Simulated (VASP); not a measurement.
# CsCl (Pm-3m) in VASP: further runs

CsCl is run at these levels: HSE06; tasks: relaxation of cell and atoms, single point.

Everything below comes from runs of VASP 6.6.1. Logs are shortened: lines on timing, memory, paths and dates and some standing lists are left out, and cuts for length are marked.

### Step 1. The cell of the first run

Symmetry: Pm-3m, No. 221, cubic system. Conventional cell: a = 4.206 Å, b = 4.206 Å, c = 4.206 Å, α = 90.00°, β = 90.00°, γ = 90.00°. Cs (site symmetry m-3m) has 8 Cl at 3.64 Å and 6 Cs at 4.21 Å within 4.8 Å. Within 4.8 Å of Cl (site symmetry m-3m) lie 8 Cs at 3.64 Å and 6 Cl at 4.21 Å.

### Step 2. Relaxation of cell and atoms, HSE06

The input, POSCAR:

```
CsCl
1.0
    4.2056660119      0.0000000000      0.0000000000
    0.0000000000      4.2056660119      0.0000000000
    0.0000000000      0.0000000000      4.2056660119
Cs Cl
1 1
Direct
    0.0000000000      0.0000000000      0.0000000000
    0.5000000000      0.5000000000      0.5000000000
```

The input, INCAR.step1:

```
PREC     = Accurate       # precision mode
ENCUT    = 500            # plane-wave cutoff, eV
EDIFF    = 1E-5           # SCF threshold, eV
ISMEAR   = 0              # smearing method
SIGMA    = 0.01           # smearing width, eV
LREAL    = F              # projectors in reciprocal space
LASPH    = T              # aspherical terms in the spheres
NELM     = 120            # most SCF steps
ALGO     = Normal         # electronic algorithm
LWAVE    = T              # write WAVECAR
LCHARG   = F              # write CHGCAR
GGA      = PE             # functional
NBANDS   = 15             # bands
GGA_COMPAT= F            
IBRION   = 2              # ionic algorithm
ISIF     = 3              # what is computed and relaxed
EDIFFG   = -0.005         # ionic threshold
NELMIN   = 4            
NSW      = 100            # ionic steps
LUSENCCL = F
```

The input, INCAR.step2:

```
PREC     = Accurate       # precision mode
ENCUT    = 500            # plane-wave cutoff, eV
EDIFF    = 1E-7           # SCF threshold, eV
ISMEAR   = 0              # smearing method
SIGMA    = 0.01           # smearing width, eV
LREAL    = F              # projectors in reciprocal space
LASPH    = T              # aspherical terms in the spheres
NELM     = 120            # most SCF steps
ALGO     = Normal         # electronic algorithm
ISIF     = 3              # what is computed and relaxed
LWAVE    = F              # write WAVECAR
LCHARG   = F              # write CHGCAR
GGA      = PE             # functional
LHFCALC  = T              # exact exchange
HFSCREEN = 0.2079         # screening, 1/A
PRECFOCK = Normal       
IBRION   = 2              # ionic algorithm
NSW      = 80             # ionic steps
EDIFFG   = -0.001         # ionic threshold
ISTART   = 1            
GGA_COMPAT= F            
NELMIN   = 4            
LUSENCCL = F
```

The input, KPOINTS:

```
Automatic mesh
0
Gamma
  4 4 4
```

Potentials or basis: VASP PAW PBE potentials, release 64 (Cs_sv, Cl).

The run is started by

```
> cat potpaw_PBE.64/Cs_sv/POTCAR potpaw_PBE.64/Cl/POTCAR > POTCAR
> cp INCAR.step1 INCAR
> mpirun -np 1 vasp_std > vasp.out
> cp INCAR.step2 INCAR
> mpirun -np 1 vasp_std > vasp.out
```

OUTCAR:

```text
PREC = Accurate
   ENCUT = 500
   EDIFF = 1E-7
   ISMEAR = 0
   LREAL = F
   LASPH = T
   NELM = 120
   ISIF = 3
   GGA = PE
   LHFCALC = T
   HFSCREEN = 0.2079
   PRECFOCK = Normal
   IBRION = 2
   NSW = 80
   EDIFFG = -0.001
   ISTART = 1
   NELMIN = 4

 ion  position               nearest neighbor table
   1  0.000  0.000  0.000-
   2  0.500  0.500  0.500-

  LATTYP: Found a simple cubic cell.
 ALAT       =     4.2056660119

  Lattice vectors:

 A1 = (   4.2056660119,   0.0000000000,   0.0000000000)
 A2 = (   0.0000000000,   4.2056660119,   0.0000000000)
 A3 = (   0.0000000000,   0.0000000000,   4.2056660119)

Analysis of symmetry for initial positions (statically):
=====================================================================
 Subroutine PRICEL returns:
 Original cell was already a primitive cell.

 Routine SETGRP: Setting up the symmetry group for a
 simple cubic supercell.

 Subroutine GETGRP returns: Found 48 space group operations
 (whereof 48 operations were pure point group operations)
 out of a pool of 48 trial point group operations.

The static configuration has the point symmetry O_h .

Analysis of symmetry for dynamics (positions and initial velocities):
=====================================================================
 Subroutine PRICEL returns:
 Original cell was already a primitive cell.

 Routine SETGRP: Setting up the symmetry group for a
 simple cubic supercell.

 Subroutine GETGRP returns: Found 48 space group operations
 (whereof 48 operations were pure point group operations)
 out of a pool of 48 trial point group operations.

The dynamic configuration has the point symmetry O_h .

 Subroutine INISYM returns: Found 48 space group operations
 (whereof 48 operations are pure point group operations),
 and found     1 'primitive' translations

----------------------------------------------------------------------------------------

                                     Primitive cell

  volume of cell :      74.3883

  direct lattice vectors                    reciprocal lattice vectors
     4.205666012  0.000000000  0.000000000     0.237774468  0.000000000  0.000000000
     0.000000000  4.205666012  0.000000000     0.000000000  0.237774468  0.000000000
     0.000000000  0.000000000  4.205666012     0.000000000  0.000000000  0.237774468

  length of vectors
     4.205666012  4.205666012  4.205666012     0.237774468  0.237774468  0.237774468

  position of ions in fractional coordinates (direct lattice)
     0.000000000  0.000000000  0.000000000
     0.500000000  0.500000000  0.500000000

  ion indices of the primitive-cell ions
   primitive index   ion index
                 1           1
                 2           2

----------------------------------------------------------------------------------------

 KPOINTS: Automatic mesh

Automatic generation of k-mesh.
 Grid dimensions read from file:
 generate k-points for:    4    4    4

 Generating k-lattice:

  Cartesian coordinates                     Fractional coordinates (reciprocal lattice)
     0.059443617  0.000000000  0.000000000     0.250000000  0.000000000  0.000000000
     0.000000000  0.059443617  0.000000000     0.000000000  0.250000000  0.000000000
     0.000000000  0.000000000  0.059443617     0.000000000  0.000000000  0.250000000

  Length of vectors
     0.059443617  0.059443617  0.059443617

  Shift w.r.t. Gamma in fractional coordinates (k-lattice)
     0.000000000  0.000000000  0.000000000

 Subroutine IBZKPT returns following result:
 ===========================================

 Found     10 irreducible k-points:

 Following reciprocal coordinates:
            Coordinates               Weight
  0.000000  0.000000  0.000000      1.000000
  0.250000  0.000000  0.000000      6.000000
  0.500000  0.000000  0.000000      3.000000
  0.250000  0.250000  0.000000     12.000000
  0.500000  0.250000  0.000000     12.000000
  0.500000  0.500000  0.000000      3.000000
  0.250000  0.250000  0.250000      8.000000
  0.500000  0.250000  0.250000     12.000000
  0.500000  0.500000  0.250000      6.000000
  0.500000  0.500000  0.500000      1.000000
   k-points           NKPTS =     10   k-points in BZ     NKDIM =     64   number of bands    NBANDS=     12
   number of dos      NEDOS =    301   number of ions     NIONS =      2
   total plane-waves  NPLWV =  32768
   dimension x,y,z NGX =    32 NGY =   32 NGZ =   32
   dimension x,y,z NGXF=    64 NGYF=   64 NGZF=   64
   ions per type =               1   1
   NGX,Y,Z   is equivalent  to a cutoff of  12.65, 12.65, 12.65 a.u.
   NGXF,Y,Z  is equivalent  to a cutoff of  25.30, 25.30, 25.30 a.u.
 SYSTEM =  unknown system
   PREC   = accura    normal or accurate (medium, high low for compatibility)
   ISTART =      1    job   : 0-new  1-cont  2-samecut
   ICHARG =      0    charge: 1-file 2-atom 10-const
   ISPIN  =      1    spin polarized calculation?
   LNONCOLLINEAR =      F non collinear calculations
   LSORBIT =      F    spin-orbit coupling
   LASPH  =      T    aspherical Exc in radial PAW
   ENCUT  =  500.0 eV  36.75 Ry    6.06 a.u.   7.67  7.67  7.67*2*pi/ulx,y,z
   NELM   =    120;   NELMIN=  4; NELMDL=  0     # of ELM steps
   EDIFF  = 0.1E-06   stopping-criterion for ELM
   LREAL  =      F    real-space projection
   EDIFFG = -.1E-02   stopping-criterion for IOM
   NSW    =     80    number of steps for IOM
   IBRION =      2    ionic relax: 0-MD 1-quasi-New 2-CG
   NFREE  =      1    steps in history (QN), initial steepest desc. (CG)
   ISIF   =      3    stress and relaxation
   ISYM   =      3    0-nonsym 1-usesym 2-fastsym
   POTIM  = 0.5000    time-step for ionic-motion
   TEBEG  =    0.0;   TEEND  =   0.0 temperature during run
   PSTRESS=    0.0 pullay stress
   NELECT =      16.0000    total number of electrons
   NUPDOWN=      -1.0000    fix difference up-down
   EMIN   =  10.00;   EMAX   =-10.00  energy-range for DOS
   EFERMI =   0.00;   METHOD = LEGACY
   ISMEAR =     0;   SIGMA  =   0.01  broadening in eV -4-tet -1-fermi 0-gaus
   EFERMI_NEDOS =   21; number of points for ismear=-14 and -15
   IALGO  =     38    algorithm
   IMIX   =      1    mixing-type and parameters
     AMIX     =   0.40;   BMIX     =  1.00
     AMIX_MAG =   1.60;   BMIX_MAG =  1.00
  volume/ion in A,a.u.               =      37.19       251.00
  Fermi-wavevector in a.u.,A,eV,Ry     =   0.980874  1.853584 13.090362  0.962114
  Thomas-Fermi vector in A             =   2.111838
   LORBIT       =      0    0 simple, 1 ext, 2 COOP (PROOUT), +10 PAW based schemes
   GGA     = PE    functional components
   LHFCALC =     T    Hartree Fock is set to
   PRECFOCK=normal    Normal, Fast or Accurate (Low or Medium for compatibility)
   ENCUT4O =  -1.0   cutoff for four orbital integrals eV
   NKREDX  =     1    reduce k-point grid by
   NKREDY  =     1    reduce k-point grid by
   NKREDZ  =     1    reduce k-point grid by
   AEXX    =    0.2500 exact exchange contribution
   HFSCREEN=    0.2079 screening length (either q_TF or 0.3 A-1)
   HFSCREENC=   0.2079 screening length for correlation (either q_TF or 0.3 A-1)
   ENCUTFOCK=  -1.0 apply spherical cutoff to Coloumb kernel
   IVDW    =     0    specifies the selected vdW correction
   LEPSILON=     F    determine dielectric tensor
   LRPA    =     F    only Hartree local field effects (RPA)
 conjugate gradient relaxation of ions
 non-spin polarized calculation
 Gauss-broadening in eV      SIGMA  =   0.01
  energy-cutoff  :      500.00
  volume of cell :       74.39
 maximum number of plane-waves:      1924
 NGX is ok and might be reduce to    32
  NGX = 24; NGY = 24; NGZ = 24

--------------------------------------- Ionic step        1  -------------------------------------------

 number of electron      15.9999991 magnetization

 Free energy of the ion-electron system (eV)
  ---------------------------------------------------
  ext. energy  EPLUGINS =         0.00000000
  ---------------------------------------------------
  free energy    TOTEN  =        -7.62585978 eV

  energy without entropy =       -7.62585978  energy(sigma->0) =       -7.62585978

------------------------ aborting loop because EDIFF is reached ----------------------------------------

  FORCE on cell =-STRESS in cart. coord.  units (eV):
  Direction    XX          YY          ZZ          XY          YZ          ZX
  --------------------------------------------------------------------------------------
  -------------------------------------------------------------------------------------
  Total       -0.1518337     -0.1518337     -0.1518337      0.0000000     -0.0000000     -0.0000000
  in kB       -3.2702012     -3.2702012     -3.2702012      0.0000000     -0.0000000     -0.0000000
  external PRESSURE =      -3.2702012 kB  Pullay stress =       0.0000000 kB
[... 57 lines left out ...]
  energy  without entropy=       -7.6271228502  energy(sigma->0) =       -7.62712285

--------------------------------------- Ionic step        3  -------------------------------------------

 number of electron      15.9999995 magnetization

 Free energy of the ion-electron system (eV)
  ---------------------------------------------------
  ext. energy  EPLUGINS =         0.00000000
  ---------------------------------------------------
  free energy    TOTEN  =        -7.62754943 eV

  energy without entropy =       -7.62754943  energy(sigma->0) =       -7.62754943

 E-fermi :  -1.3842     XC(G=0):  -6.7544

 val. band max:       -1.4599337950   @ k =   0.0000   0.0000   0.0000
 cond. band min:       4.9377249272   @ k =   0.0000   0.0000   0.0000
 fundamental gap:      6.3976587222
 Fermi energy:        -1.3842457627

 k-point     1 :       0.0000    0.0000    0.0000
  band No.  band energies     occupation
      1     -22.1092      2.00000
      2     -14.7415      2.00000
      3      -7.6003      2.00000
      4      -7.6003      2.00000
      5      -7.6003      2.00000
      6      -1.4599      2.00000
      7      -1.4599      2.00000
      8      -1.4599      2.00000
      9       4.9377      0.00000
     10       5.2420      0.00000
     11       5.2420      0.00000
     12       9.9894      0.00000
[... 162 lines left out ...]
  FREE ENERGIE OF THE ION-ELECTRON SYSTEM (eV)
  ---------------------------------------------------
  free  energy   TOTEN  =        -7.6275494251 eV

  energy  without entropy=       -7.6275494251  energy(sigma->0) =       -7.62754943

 reached required accuracy - stopping structural energy minimisation
```

Wall time 37 min (1 × NVIDIA H100 80GB with 1 thread of AMD EPYC 7R13 (Zen 3), shared host); peak memory 1.2 GiB.

Results:

| Item | Value |
| --- | --- |
| Free energy | -7.6275 eV |
| Relaxed volume | 36.39 Å³/atom |
| Relaxed cell | a = 4.175 Å, b = 4.175 Å, c = 4.175 Å, α = 90.00°, β = 90.00°, γ = 90.00° |
| Space group after relaxing (to 0.1 Å) | Pm-3m (No. 221) |
| Energy gained by relaxing | 0.8 meV/atom |
| Ionic steps | 3 |
| Pressure after relaxing | 0.0 GPa |
| Band gap on the k mesh | 6.40 eV |

Step by step:
```tsv
step	energy change (eV)	largest force (eV/Å)	pressure (GPa)	volume (Å³)
1	0.0000	0.0000	-0.33	74.39
2	-0.0013	0.0000	-0.17	73.57
3	-0.0017	0.0000	0.00	72.78
```

Final structure:
```
Cs Cl
1.0
     4.17506    0.00000    0.00000
     0.00000    4.17506    0.00000
     0.00000    0.00000    4.17506
Cs Cl
1 1
Direct
  0.00000 0.00000 0.00000
  0.50000 0.50000 0.50000
```

Caveat: the PAW data sets were made with another functional, which shifts forces and pressure a little; spin-orbit coupling is left out, which moves the levels of the heavy elements.

### Step 3. Single point, HSE06

This run uses another cell than the first one, of 36.39 Å³/atom.

The input, POSCAR:

```
CsCl
1.0
    4.1751843573      0.0000000000      0.0000000000
    0.0000000000      4.1751843573      0.0000000000
    0.0000000000      0.0000000000      4.1751843573
Cs Cl
1 1
Direct
    0.0000000000      0.0000000000      0.0000000000
    0.5000000000      0.5000000000      0.5000000000
```

The input, INCAR.step1:

```
ALGO = Normal ; EDIFF = 1E-5
ENCUT = 520 ; GGA = PE
ISIF = 2 ; ISMEAR = 0
LASPH = True ; LCHARG = False
LREAL = False ; LUSENCCL = False
LWAVE = True ; NBANDS = 15
NELM = 100 ; PREC = Accurate
SIGMA = 0.01
```

The input, INCAR.step2:

```
ALGO = Normal ; EDIFF = 1E-7
ENCUT = 520 ; GGA = PE
HFSCREEN = 0.2079 ; ISIF = 2
ISMEAR = 0 ; ISTART = 1
LASPH = True ; LCHARG = False
LHFCALC = True ; LREAL = False
LUSENCCL = False ; LWAVE = False
NBANDS = 15 ; NELM = 100
PREC = Accurate ; PRECFOCK = Normal
SIGMA = 0.01
```

The input, KPOINTS:

```
k-points
0
Gamma
  4 4 4
```

Potentials or basis: VASP PAW PBE potentials, release 64 (Cs_sv, Cl).

The run is started by

```
> cat potpaw_PBE.64/Cs_sv/POTCAR potpaw_PBE.64/Cl/POTCAR > POTCAR
> cp INCAR.step1 INCAR
> mpirun -np 1 vasp_std > vasp.out
> cp INCAR.step2 INCAR
> mpirun -np 1 vasp_std > vasp.out
```

Run time: 90 s. Hardware: 1 × NVIDIA H100 80GB with 1 thread of AMD EPYC 7R13 (Zen 3), shared host; peak memory 1.2 GiB.

Results (log left out):

```yaml
Free_energy: -7.6271 eV
Pressure: 0.0 GPa
Band_gap_on_the_k_mesh: 6.40 eV
```

Levels at points of the mesh, in eV from the valence-band top:
| k point | band 5 | band 6 | band 7 | band 8 | band 9 | band 10 | band 11 | band 12 |
| --- | --- | --- | --- | --- | --- | --- | --- | --- |
| (0.00, 0.00, 0.00) | -6.14 | 0.00 | 0.00 | 0.00 | 6.40 | 6.70 | 6.70 | 11.45 |
| (0.50, 0.00, 0.00) | -6.00 | -1.14 | -0.21 | -0.21 | 7.74 | 8.83 | 10.01 | 10.61 |
| (0.50, 0.50, 0.00) | -5.92 | -0.45 | -0.45 | -0.05 | 7.22 | 7.31 | 9.35 | 9.35 |
| (0.50, 0.50, 0.50) | -6.64 | -1.06 | -1.06 | -1.06 | 9.80 | 9.80 | 9.80 | 11.72 |

Caveat: the PAW data sets were made with another functional, which shifts forces and pressure a little; spin-orbit coupling is left out, which moves the levels of the heavy elements.
